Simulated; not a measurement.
# ZnCdTe2: a closer look at a trial structure, part 2 of 3

The task, for ZnCdTe2: see whether it has a gap, which orbitals make up the states near it and how charge is shared, tighten the relaxation, compute its phonons and locate the band edges and the effective masses.

DFT PBE, scalar-relativistic, plane waves, PAW. Earlier steps stand in the parts before.

## 3. Tight relaxation for the response runs, on the response runs' mesh and smearing

File input.yaml:

```yaml
crystal:
  lattice:
    - [2.2599557603, 1.3047860682, 7.4182653333]
    - [-2.2599557603, 1.3047860682, 7.4182653333]
    - [0.0, -2.6095721315, 7.4182653342]
  atoms:
    - { symbol: Zn, position: [0.5004433679, 0.5004433679, 0.5004433679] }
    - { symbol: Cd, position: [0.9986549082, 0.9986549082, 0.9986549082] }
    - { symbol: Te, position: [0.8705285345, 0.8705285345, 0.8705285345] }
    - { symbol: Te, position: [0.3803731694, 0.3803731694, 0.3803731694] }
basis:
  ecutwfc: 420
kpoints:
  mp_grid: { grid: [6, 6, 6] }
hamiltonian:
  xc: pbe
scf:
  occupations: { method: fixed }
output:
  forces: true
  stress: true
  eigenvalues: true
relax:
  adjacent_minimum: "off"
  f_tol: 0.001
  max_steps: 60
  cell: { stress_tol: 0.01 }
```

Launch:

```
dft run input.yaml --threads 1 --pin off --max-ram 2560MiB --backend cpu --events-out ev --progress --plain --runs-dir out
```

The log of the run:

```text
Warning: RAYON_NUM_THREADS=1 ignored (pool sized by the plan → 1); use --threads N
basis.fft_grid_basis auto: the FFT boxes are laid along the combinations [[1, 0, -1], [0, 1, -1], [0, 0, 1]] of the cell's own vectors, 4.520, 4.520 and 7.864 Å long. The dense box has 32×32×54 points. Along the cell's own vectors, as sized, it would have 54×54×54, 2.85 times as many. Of the 6 symmetry operations that the crystal satisfies within crystal.symmetry.tolerance (time reversal apart; of a slab, those that keep its plane) the dense box along the cell's own vectors carries 6, and the one as laid loses 4 of those. basis.fft_grid_basis: typed keeps the cell's own vectors: state it where this run's energies or levels are differenced outside the engine with another run's, or held beside a run that keeps those vectors.
Engine: dft, x86_64-unknown-linux-gnu
Pseudopotentials: kind: paw
Pseudopotential: Zn, paw, valence charge 12, recommended cutoff 420 eV (normal), Zn.paw
Pseudopotential: Cd, paw, valence charge 20, recommended cutoff 420 eV (normal), Cd.paw
Pseudopotential: Te, paw, valence charge 16, recommended cutoff 420 eV (normal), Te.paw
Functional definition: PBE
  parameter kappa = 0.804
  parameter beta = 0.06672455060314922
  exchange = pbe_x(kappa = kappa, mu = beta*pi^2/3)
  correlation = pbe_c(beta = beta)
Crystal: 4 atoms, lattice volume = 131.248 Å³
Basis set: ecut = 420 eV, 2539 PW (Γ), FFT grids on a1−a3, a2−a3, a3, exchange–correlation on 64×64×108 points (8 copies of the dense FFT grid, shifted against one another)
Bands: 39, of which v1, the nominal top of the filled ones, is band 32 counted from 1 (31 counted from 0)
Symmetry: 6 space group operations
Space group: R3m (ITA 160), of the structure as read, at distance tolerance 5.1e-5 Å
k-points: 32 of 216 (time reversal used)
Non-local potential: Zn, projectors of the file, l = 0: 2, l = 1: 2, l = 2: 3, l = 3: 1
Non-local potential: Cd, projectors of the file, l = 0: 3, l = 1: 2, l = 2: 2, l = 3: 1
Non-local potential: Te, projectors of the file, l = 0: 2, l = 1: 2, l = 2: 2, l = 3: 2
PAW form: soft (Blöchl's): semilocal exchange-correlation on the pseudo side does not see the compensation charge
PAW one-centre angular grid: Zn, 590 points (default); XC on 64 Gauss nodes
PAW one-centre angular grid: Cd, 590 points (default); XC on 64 Gauss nodes
PAW one-centre angular grid: Te, 590 points (default); XC on 64 Gauss nodes
Initial density: superposition of atomic densities (neutral atoms: chi_scale 0, normalization atom), corrected by the library's trained network
Initial wavefunctions: pseudopotential atomic-orbital guess
Functional: x = pbe(κ = 0.804, μ = 0.2195149727645171), c = pbe(β = 0.06672455060314922)
SCF iter   1: F=—  HF=-25535.183236 eV  |F-HF|=—  |Δ(HF+E_count)|=         —  Δρ=1.22e-3  dr2=4.86e-3  ethr=1.77e-3  ⟨swp⟩=5.0  Hψ=4109  notcnv=0  defer=160
preconditioner: auto → Resta (q_TF=auto, 2.421 Å⁻¹)  ε∞=4.3  [insulator: Δε(μ)=0.614 eV  Ē_g=10.628 eV  n_scr=28 (ndim 8)  ℏωp=19.4 eV  f_vac=0.164  ε∞_Penn≈4.3]
SCF iter   2: F=—  HF=-25535.182633 eV  |F-HF|=—  |Δ(HF+E_count)|=   6.03e-4  Δρ=7.49e-4  dr2=1.59e-3  ethr=7.60e-6  ⟨swp⟩=2.5  Hψ=2165  notcnv=0  defer=160
SCF iter   3: F=—  HF=-25535.182634 eV  |F-HF|=—  |Δ(HF+E_count)|=   8.26e-7  Δρ=4.69e-4  dr2=1.81e-4  ethr=2.48e-6  ⟨swp⟩=2.0  Hψ=1822  notcnv=0  defer=160
SCF iter   4: F=—  HF=-25535.182596 eV  |F-HF|=—  |Δ(HF+E_count)|=   3.77e-5  Δρ=1.54e-4  dr2=5.14e-5  ethr=2.83e-7  ⟨swp⟩=2.0  Hψ=1643  notcnv=0  defer=159
SCF iter   5: F=—  HF=-25535.182624 eV  |F-HF|=—  |Δ(HF+E_count)|=   2.74e-5  Δρ=1.00e-4  dr2=1.73e-5  ethr=8.03e-8  ⟨swp⟩=2.0  Hψ=1518  notcnv=0  defer=89
SCF iter   6: F=—  HF=-25535.182640 eV  |F-HF|=—  |Δ(HF+E_count)|=   1.64e-5  Δρ=5.51e-5  dr2=4.68e-6  ethr=2.70e-8  ⟨swp⟩=2.0  Hψ=1750  notcnv=0  defer=95
SCF iter   7: F=—  HF=-25535.182645 eV  |F-HF|=—  |Δ(HF+E_count)|=   5.42e-6  Δρ=1.25e-5  dr2=3.34e-7  ethr=7.31e-9  ⟨swp⟩=2.0  Hψ=2174  notcnv=0  defer=142
SCF iter   8: F=-25535.182646 eV  HF=-25535.182646 eV  |F-HF|=2.61e-8  |Δ(HF+E_count)|=   7.97e-7  Δρ=4.83e-6  dr2=4.07e-8  ethr=1.56e-10  ⟨swp⟩=12.4  Hψ=6896  notcnv=0
SCF 1 converged in 8 iterations: F = -25535.182646 eV  dr2 = 4.07e-8
relax step   1: F+E_penalty+E_count = -25535.18264632 eV  Δ(F+E_penalty+E_count) = +0.000e0 eV  max|allowed force component| = 4.761e-3 eV/Å  Δτ_max = 0.0000 Å  P = +0.000 GPa  Ω = 131.248 Å³  (8 SCF iters, dr2 threshold 1.00e-7 eV, accepted)
Crystal: 4 atoms, lattice volume = 131.243 Å³
Initial density: handed on by an earlier stage of this run
Initial wavefunctions: those handed on with the density
iter 1 solved again at ethr=3.25e-9 eV; its pass at ethr=3.10e-3 eV (dr2=2.08e-6 eV) is discarded
SCF iter   1: F=—  HF=-25535.182648 eV  |F-HF|=—  |Δ(HF+E_count)|=         —  Δρ=3.74e-5  dr2=2.23e-6  ethr=3.25e-9  ⟨swp⟩=2.2  Hψ=4775  notcnv=0  defer=66
preconditioner: auto → Resta (q_TF=auto, 2.421 Å⁻¹)  ε∞=4.4  [insulator: Δε(μ)=0.624 eV  Ē_g=10.616 eV  n_scr=28 (ndim 8)  ℏωp=19.4 eV  f_vac=0.161  ε∞_Penn≈4.4]
SCF iter   2: F=—  HF=-25535.182650 eV  |F-HF|=—  |Δ(HF+E_count)|=   2.04e-6  Δρ=1.80e-5  dr2=5.10e-7  ethr=3.25e-9  ⟨swp⟩=2.0  Hψ=1469  notcnv=0  defer=66
SCF iter   3: F=—  HF=-25535.182650 eV  |F-HF|=—  |Δ(HF+E_count)|=   8.81e-8  Δρ=7.08e-6  dr2=8.16e-8  ethr=7.96e-10  ⟨swp⟩=2.0  Hψ=1532  notcnv=0  defer=66
SCF iter   4: F=—  HF=-25535.182650 eV  |F-HF|=—  |Δ(HF+E_count)|=   8.76e-9  Δρ=4.14e-6  dr2=2.22e-8  ethr=1.27e-10  ⟨swp⟩=2.0  Hψ=1639  notcnv=0  defer=66
SCF iter   5: F=—  HF=-25535.182650 eV  |F-HF|=—  |Δ(HF+E_count)|=   4.88e-9  Δρ=1.09e-6  dr2=2.75e-9  ethr=3.47e-11  ⟨swp⟩=2.0  Hψ=1649  notcnv=0  defer=66
SCF iter   6: F=-25535.182650 eV  HF=-25535.182650 eV  |F-HF|=4.18e-10  |Δ(HF+E_count)|=   1.50e-9  Δρ=4.35e-7  dr2=3.58e-10  ethr=2.21e-12  ⟨swp⟩=8.6  Hψ=5816  notcnv=0
SCF 2 converged in 6 iterations: F = -25535.182650 eV  dr2 = 3.58e-10
relax step   2: F+E_penalty+E_count = -25535.18265025 eV  Δ(F+E_penalty+E_count) = -3.934e-6 eV  max|allowed force component| = 2.338e-3 eV/Å  Δτ_max = 0.0008 Å  P = -0.000 GPa  Ω = 131.243 Å³  energy of the carried Pulay correction = +1.307e-6 eV  (6 SCF iters, dr2 threshold 1.42e-9 eV, accepted)
Crystal: 4 atoms, lattice volume = 131.244 Å³
iter 1 solved again at ethr=3.74e-10 eV; its pass at ethr=3.10e-3 eV (dr2=2.39e-7 eV) is discarded
SCF iter   1: F=—  HF=-25535.182648 eV  |F-HF|=—  |Δ(HF+E_count)|=         —  Δρ=1.30e-5  dr2=2.76e-7  ethr=3.74e-10  ⟨swp⟩=2.9  Hψ=4837  notcnv=0  defer=65
preconditioner: auto → Resta (q_TF=auto, 2.421 Å⁻¹)  ε∞=4.4  [insulator: Δε(μ)=0.623 eV  Ē_g=10.616 eV  n_scr=28 (ndim 8)  ℏωp=19.4 eV  f_vac=0.161  ε∞_Penn≈4.4]
SCF iter   2: F=—  HF=-25535.182651 eV  |F-HF|=—  |Δ(HF+E_count)|=   2.54e-6  Δρ=6.51e-6  dr2=6.06e-8  ethr=3.74e-10  ⟨swp⟩=2.0  Hψ=2014  notcnv=0  defer=65
SCF iter   3: F=—  HF=-25535.182651 eV  |F-HF|=—  |Δ(HF+E_count)|=   1.10e-8  Δρ=2.87e-6  dr2=1.02e-8  ethr=9.46e-11  ⟨swp⟩=2.0  Hψ=1570  notcnv=0  defer=65
SCF iter   4: F=—  HF=-25535.182651 eV  |F-HF|=—  |Δ(HF+E_count)|=   1.95e-9  Δρ=1.47e-6  dr2=2.41e-9  ethr=1.60e-11  ⟨swp⟩=2.0  Hψ=1532  notcnv=0  defer=65
SCF iter   5: F=-25535.182651 eV  HF=-25535.182651 eV  |F-HF|=8.73e-11  |Δ(HF+E_count)|=  7.17e-10  Δρ=3.75e-7  dr2=2.99e-10  ethr=1.00e-12  ⟨swp⟩=7.1  Hψ=6427  notcnv=0
SCF 3 converged in 5 iterations: F = -25535.182651 eV  dr2 = 2.99e-10
relax step   3: F+E_penalty+E_count = -25535.18265053 eV  Δ(F+E_penalty+E_count) = -2.752e-7 eV  max|allowed force component| = 7.199e-4 eV/Å  Δτ_max = 0.0004 Å  P = +0.000 GPa  Ω = 131.244 Å³  energy of the carried Pulay correction = +9.558e-7 eV  (5 SCF iters, dr2 threshold 3.42e-10 eV, accepted)
Initial wavefunctions: pseudopotential atomic-orbital guess (no wavefunctions were taken with the density)
iter 1 solved again at ethr=2.35e-7 eV; its pass at ethr=3.10e-3 eV (dr2=1.50e-4 eV) is discarded
SCF iter   1: F=—  HF=-25535.182654 eV  |F-HF|=—  |Δ(HF+E_count)|=         —  Δρ=7.51e-7  dr2=8.55e-10  ethr=2.35e-7  ⟨swp⟩=3.5  Hψ=7285  notcnv=0  defer=160
eigensolver tolerance schedule: the retry pair's looser diagonalisation over-reported the residual by 175779.53 of it (diagonalisation noise at an unbounded share of the residual, at the tolerance the schedule requests for it); recorded, not acted on — ethr = c·dr2/N_el stays at c = 1.0e-1
preconditioner: auto → Resta (q_TF=auto, 2.421 Å⁻¹)  ε∞=4.4  [insulator: Δε(μ)=0.623 eV  Ē_g=10.619 eV  n_scr=28 (ndim 8)  ℏωp=19.4 eV  f_vac=0.161  ε∞_Penn≈4.4]
SCF iter   2: F=—  HF=-25535.182649 eV  |F-HF|=—  |Δ(HF+E_count)|=   5.69e-6  Δρ=5.37e-7  dr2=4.35e-10  ethr=1.34e-12  ⟨swp⟩=4.0  Hψ=3791  notcnv=0  defer=158
SCF iter   3: F=—  HF=-25535.182649 eV  |F-HF|=—  |Δ(HF+E_count)|=  4.37e-11  Δρ=3.05e-7  dr2=1.77e-10  ethr=1.00e-12  ⟨swp⟩=2.0  Hψ=1342  notcnv=0  defer=158
SCF iter   4: F=—  HF=-25535.182649 eV  |F-HF|=—  |Δ(HF+E_count)|=  5.82e-11  Δρ=2.08e-7  dr2=5.40e-11  ethr=1.00e-12  ⟨swp⟩=2.0  Hψ=1328  notcnv=0  defer=158
SCF iter   5: F=—  HF=-25535.182649 eV  |F-HF|=—  |Δ(HF+E_count)|=  7.28e-12  Δρ=1.01e-7  dr2=1.85e-11  ethr=1.00e-12  ⟨swp⟩=2.0  Hψ=1342  notcnv=0  defer=158
SCF iter   6: F=—  HF=-25535.182649 eV  |F-HF|=—  |Δ(HF+E_count)|=  7.28e-12  Δρ=5.29e-8  dr2=4.96e-12  ethr=1.00e-12  ⟨swp⟩=1.0  Hψ=1182  notcnv=0  defer=158
SCF iter   7: F=-25535.182649 eV  HF=-25535.182649 eV  |F-HF|=3.64e-12  |Δ(HF+E_count)|=  3.64e-12  Δρ=2.11e-8  dr2=5.24e-13  ethr=1.00e-12  ⟨swp⟩=11.9  Hψ=7502  notcnv=0
SCF 4 converged in 7 iterations: F = -25535.182649 eV  dr2 = 5.24e-13
relax step   4: F+E_penalty+E_count = -25535.18264856 eV  Δ(F+E_penalty+E_count) = +1.969e-6 eV  max|allowed force component| = 7.171e-4 eV/Å  Δτ_max = 0.0000 Å  P = +0.000 GPa  Ω = 131.244 Å³  stress off target by 1.22e-4 GPa  SCF on the basis re-selected at this cell (its energy is not comparable with the rows above)  (7 SCF iters)
basis re-selected at this cell: Δ(F+E_penalty+E_count) = +1.969e-6 eV, ΔP = +0.000 GPa vs the last step (what re-selecting the basis moved, of the pressure what is left beyond the Pulay correction that the steps carried, after the strain that the cell walked since its last selection, with what the two solves' SCF thresholds leave and, on support functions, any second-order correction that the steps lacked; it is no measure of the basis error at this ecutwfc). This SCF's stress stands 1.22e-4 GPa from its target on what of the cell is left free (relax.cell.stress_tol is 1.00e-2 GPa) and its largest allowed force component is 7.17e-4 eV/Å (relax.f_tol is 1.00e-3 eV/Å): within both
SCF converged after 7 iterations
Free energy (F): -25535.182649 eV
Harris-Foulkes:  -25535.182649 eV  (|F-HF|=3.64e-12)
Internal energy: -25535.182649 eV  (E = F + TS)
E sigma→0 (E₀):  -25535.182649 eV
Fermi energy:    6.640224 eV
--- Per-component energies (eV) ---
  E_band       = -1095.188060
  E_kinetic    = 995.360152
  E_local      = -8970.543959  (includes V_loc(G=0)·N_el)
  E_nonlocal   = 27.346564
  E_hartree    = 4515.968297
  E_xc         = -561.153662
  E_vxc        = -480.038959  (∫ρ·V_xc dr)
  E_paw        = -15237.088614  (= ΣΔE_a)
  E_vpaw       = -1699.247749  (= ΣTr[D̂ρ^β])
  E_aug_tail   = -0.000714  (compensation charges beyond the density's cutoff)
  E_ewald      = -6305.070712
  E_smearing   = -0.000000  (= −TS)
  E_closure    = 0.000000  (closes the sum)
  Σ components = -25535.182649   (vs F -25535.182649, Δ=0.00e0)
--- Forces (eV/Å), atoms counted from 1 ---
  atom   1  Zn     0.00000000    -0.00000000    -0.00039745
  atom   2  Cd     0.00000000     0.00000000     0.00008892
  atom   3  Te     0.00000000    -0.00000000    -0.00040850
  atom   4  Te     0.00000000     0.00000000     0.00071715
  max |Σ_I F_I| component: 1.16e-7 eV/Å
--- Stress (GPa, compression-positive) ---
        0.000122       0.000000      -0.000000
        0.000000       0.000122      -0.000000
       -0.000000      -0.000000      -0.000077
  P = ⅓ Tr σ = 0.0001 GPa (0.001 kbar)
--- Band table (eV; the first three rows and the last of 32) ---
  k-point 0: bands = ["-95.4312", "-56.4940", "-56.4940", "-56.4920", "-29.5347", "-29.5347", "-29.5304", "-29.5262", "-29.5262", "-29.3348", "-29.3264", "-29.3264", "-29.3118", "-29.3118", "-4.5986", "-4.0069", "-1.5331", "-1.5331", "-1.3369", "-1.3308", "-1.3308", "-0.0870", "-0.0870", "0.0620", "0.0620", "0.0639", "2.0674", "5.7700", "5.7700", "6.5072", "6.6402", "6.6402", "7.2637", "8.4356", "11.0818", "11.0818", "11.1138", "11.8460", "11.8460"]
  k-point 1: bands = ["-95.4312", "-56.4940", "-56.4940", "-56.4920", "-29.5348", "-29.5346", "-29.5303", "-29.5263", "-29.5262", "-29.3347", "-29.3265", "-29.3264", "-29.3119", "-29.3117", "-4.4785", "-3.9615", "-1.5134", "-1.4912", "-1.3517", "-1.3286", "-1.2919", "-0.0750", "-0.0714", "0.0470", "0.0621", "0.0882", "2.2139", "4.6505", "5.1548", "5.5494", "6.2481", "6.2851", "8.5591", "9.3646", "10.6955", "11.3929", "11.6681", "11.7715", "12.4386"]
  k-point 2: bands = ["-95.4312", "-56.4940", "-56.4940", "-56.4920", "-29.5348", "-29.5342", "-29.5300", "-29.5264", "-29.5262", "-29.3346", "-29.3266", "-29.3264", "-29.3119", "-29.3114", "-4.1981", "-3.8920", "-1.4796", "-1.4215", "-1.3458", "-1.3168", "-1.1863", "-0.0424", "-0.0373", "0.0408", "0.0656", "0.1361", "2.3201", "3.4359", "3.9632", "5.1862", "5.4356", "5.7057", "9.1733", "9.7688", "10.6267", "11.8040", "12.3108", "12.6709", "13.4865"]
  k-point 31: bands = ["-95.4312", "-56.4940", "-56.4940", "-56.4920", "-29.5347", "-29.5347", "-29.5304", "-29.5262", "-29.5262", "-29.3348", "-29.3264", "-29.3264", "-29.3119", "-29.3119", "-4.4365", "-4.1906", "-1.5328", "-1.5328", "-1.4246", "-1.3302", "-1.3302", "-0.0887", "-0.0887", "-0.0406", "0.0615", "0.0615", "3.6503", "3.8811", "5.9570", "5.9570", "6.3681", "6.3681", "8.1189", "8.9927", "11.4374", "11.4374", "11.4988", "12.0160", "12.0160"]
--- Relaxed structure (3 steps of the walk, 3 accepted, 1 SCFs on fresh bases) ---
  F+E_penalty+E_count = -25535.18264856 eV   max|allowed force component| = 7.171e-4 eV/Å   (the final SCF, on the basis selected at the relaxed cell)
  cell:  # Å, volume = 131.2442 Å³
    - [2.25978803768751, 1.3046892335400588, 7.419147727411769]
    - [-2.25978803768751, 1.3046892335400588, 7.419147727411769]
    - [9.424318612781821e-34, -2.6093784620710805, 7.4191477282926295]
  atoms:
    - { symbol: Zn, position: [0.5004723008078078, 0.5004723008078078, 0.5004723008078078] }
    - { symbol: Cd, position: [0.9986479647841605, 0.9986479647841605, 0.9986479647841604] }
    - { symbol: Te, position: [0.870514080334733, 0.870514080334733, 0.8705140803347329] }
    - { symbol: Te, position: [0.3803656340732987, 0.3803656340732987, 0.38036563407329865] }
```

Wall time 33 s (1 thread of Intel Xeon 6975P-C (Granite Rapids), shared host); peak memory 0.49 GiB.

Relaxation path:

```
step  E - E(step 1) (eV/cell)  largest force component (eV/Å)  pressure (GPa)  volume (Å³)
   1                   0.0000                          0.0048            0.00       131.25
   2                   0.0000                          0.0023            0.00       131.24
   3                   0.0000                          0.0007            0.00       131.24
   4                   0.0000                          0.0007            0.00       131.24
```

Step 1 is the start. Step 4 repeats the geometry before it on a plane-wave basis chosen anew for that cell, so its energy need not be comparable with the rows above.

Lengths and angles in the start's conventional setting:

|  | before | after | change |
| --- | --- | --- | --- |
| a (Å) | 4.520 | 4.520 | 0.0 % |
| b (Å) | 4.520 | 4.520 | 0.0 % |
| c (Å) | 22.255 | 22.257 | 0.0 % |
| volume (Å³/atom) | 32.81 | 32.81 | 0.0 % |
| shortest distance (Å) | 2.672 | 2.673 | 0.0 % |
| space group (0.01 Å) | R3m | R3m | same |

The run keeps the 6 symmetry operations of the start, so it could not have lowered the symmetry.

## 4. Linear response at Γ

File input.yaml:

```yaml
crystal:
  lattice:
    - [2.2597880377, 1.3046892335, 7.4191477274]
    - [-2.2597880377, 1.3046892335, 7.4191477274]
    - [0.0, -2.6093784621, 7.4191477283]
  atoms:
    - { symbol: Zn, position: [0.5004723008, 0.5004723008, 0.5004723008] }
    - { symbol: Cd, position: [0.9986479648, 0.9986479648, 0.9986479648] }
    - { symbol: Te, position: [0.8705140803, 0.8705140803, 0.8705140803] }
    - { symbol: Te, position: [0.3803656341, 0.3803656341, 0.3803656341] }
basis:
  ecutwfc: 420
kpoints:
  mp_grid: { grid: [6, 6, 6] }
hamiltonian:
  xc: pbe
scf:
  occupations: { method: fixed }
output:
  eigenvalues: true
phonons:
  method: dfpt
  dielectric: true
  rigid_motions: translations
  eigenvectors: true
```

Launch:

```
dft run input.yaml --threads 1 --pin off --max-ram 2560MiB --backend cpu --events-out ev --progress --plain --runs-dir out
```

The log of the run:

```text
Warning: RAYON_NUM_THREADS=1 ignored (pool sized by the plan → 1); use --threads N
[... 10 set-up lines as earlier in the session ...]
Crystal: 4 atoms, lattice volume = 131.244 Å³
Basis set: ecut = 420 eV, 2539 PW (Γ), exchange–correlation on 108×108×108 points (8 copies of the dense FFT grid, shifted against one another)
Bands: 39, of which v1, the nominal top of the filled ones, is band 32 counted from 1 (31 counted from 0)
[... 1 set-up line as earlier in the session ...]
k-points: 68 of 216 (irreducible under 2 space group operations, time reversal used)
[... 10 set-up lines as earlier in the session ...]
SCF iter   1: F=—  HF=-25535.183236 eV  |F-HF|=—  |Δ(HF+E_count)|=         —  Δρ=1.22e-3  dr2=4.87e-3  ethr=1.77e-3  ⟨swp⟩=5.0  Hψ=8737  notcnv=0  defer=340
preconditioner: auto → Resta (q_TF=auto, 2.421 Å⁻¹)  ε∞=4.3  [insulator: Δε(μ)=0.613 eV  Ē_g=10.628 eV  n_scr=28 (ndim 8)  ℏωp=19.4 eV  f_vac=0.165  ε∞_Penn≈4.3]
SCF iter   2: F=—  HF=-25535.182651 eV  |F-HF|=—  |Δ(HF+E_count)|=   5.84e-4  Δρ=7.49e-4  dr2=1.59e-3  ethr=7.60e-6  ⟨swp⟩=2.5  Hψ=4596  notcnv=0  defer=340
SCF iter   3: F=—  HF=-25535.182649 eV  |F-HF|=—  |Δ(HF+E_count)|=   2.69e-6  Δρ=4.70e-4  dr2=1.81e-4  ethr=2.48e-6  ⟨swp⟩=2.0  Hψ=3869  notcnv=0  defer=340
SCF iter   4: F=—  HF=-25535.182610 eV  |F-HF|=—  |Δ(HF+E_count)|=   3.90e-5  Δρ=1.55e-4  dr2=5.16e-5  ethr=2.83e-7  ⟨swp⟩=2.0  Hψ=3502  notcnv=0  defer=338
SCF iter   5: F=—  HF=-25535.182607 eV  |F-HF|=—  |Δ(HF+E_count)|=   2.42e-6  Δρ=1.00e-4  dr2=1.74e-5  ethr=8.07e-8  ⟨swp⟩=2.0  Hψ=3229  notcnv=0  defer=190
SCF iter   6: F=—  HF=-25535.182629 eV  |F-HF|=—  |Δ(HF+E_count)|=   2.20e-5  Δρ=5.41e-5  dr2=4.52e-6  ethr=2.72e-8  ⟨swp⟩=2.0  Hψ=3721  notcnv=0  defer=157
SCF iter   7: F=—  HF=-25535.182648 eV  |F-HF|=—  |Δ(HF+E_count)|=   1.85e-5  Δρ=1.22e-5  dr2=3.15e-7  ethr=7.07e-9  ⟨swp⟩=2.0  Hψ=4617  notcnv=0  defer=143
SCF iter   8: F=—  HF=-25535.182649 eV  |F-HF|=—  |Δ(HF+E_count)|=   7.60e-7  Δρ=4.75e-6  dr2=3.86e-8  ethr=4.92e-10  ⟨swp⟩=2.0  Hψ=3733  notcnv=0  defer=143
SCF iter   9: F=—  HF=-25535.182649 eV  |F-HF|=—  |Δ(HF+E_count)|=   4.22e-8  Δρ=9.60e-7  dr2=1.62e-9  ethr=6.04e-11  ⟨swp⟩=2.0  Hψ=3733  notcnv=0  defer=143
SCF iter  10: F=—  HF=-25535.182649 eV  |F-HF|=—  |Δ(HF+E_count)|=   2.47e-9  Δρ=2.03e-7  dr2=1.01e-10  ethr=2.53e-12  ⟨swp⟩=2.0  Hψ=3933  notcnv=0  defer=143
SCF iter  11: F=-25535.182649 eV  HF=-25535.182649 eV  |F-HF|=1.46e-11  |Δ(HF+E_count)|=  1.31e-10  Δρ=1.05e-7  dr2=2.55e-11  ethr=1.00e-12  ⟨swp⟩=14.5  Hψ=17267  notcnv=0
SCF 1 converged in 11 iterations: F = -25535.182649 eV  dr2 = 2.55e-11
NSCF: frozen V_eff on 5 k-points
DFPT response loops at Γ: preconditioner auto → none (the input reference at scf.mixing.eps_inf says where Resta's filter doesn't serve); β = 0.50; Broyden in place of MSR1
```

Run time: 3 min. Hardware: 1 thread of Intel Xeon 6975P-C (Granite Rapids), shared host.

The run hit its time limit, so its numbers aren't used.

## 5. Seeking the band edges over the whole zone

File input.yaml:

```yaml
crystal:
  lattice:
    - [2.2599557603, 1.3047860682, 7.4182653333]
    - [-2.2599557603, 1.3047860682, 7.4182653333]
    - [0.0, -2.6095721315, 7.4182653342]
  atoms:
    - { symbol: Zn, position: [0.5004433679, 0.5004433679, 0.5004433679] }
    - { symbol: Cd, position: [0.9986549082, 0.9986549082, 0.9986549082] }
    - { symbol: Te, position: [0.8705285345, 0.8705285345, 0.8705285345] }
    - { symbol: Te, position: [0.3803731694, 0.3803731694, 0.3803731694] }
basis:
  ecutwfc: 420
kpoints:
  mp_grid: { grid: [6, 6, 6] }
  band_path: { path: [VBM, CBM], npoints: 2 }
hamiltonian:
  xc: pbe
scf:
  occupations: { method: gaussian, width: 0.02 }
output:
  forces: false
  stress: false
  eigenvalues: true
checkpoint:
  read: start.run
  write: ck
  compress: false
  write_wavefunctions: false
  write_every: 100000
```

Launch:

```
dft run input.yaml --threads 1 --pin off --max-ram 2560MiB --backend cpu --events-out ev --progress --plain --runs-dir out
```

The log of the run, shortened:

```text
[...]
SCF converged after 3 iterations
Free energy (F): -25535.182694 eV
[...]
E sigma→0 (E₀):  -25535.182694 eV
Fermi energy:    6.951874 eV
[...]
--- Band table (eV; the first three rows and the last of 32) ---
[...]
```

Wall time 17 s (1 thread of Intel Xeon 6975P-C (Granite Rapids), shared host); peak memory 0.46 GiB.

start.run is the saved state of the run that this one goes on from.

(Part 2 of 3 ends here.)
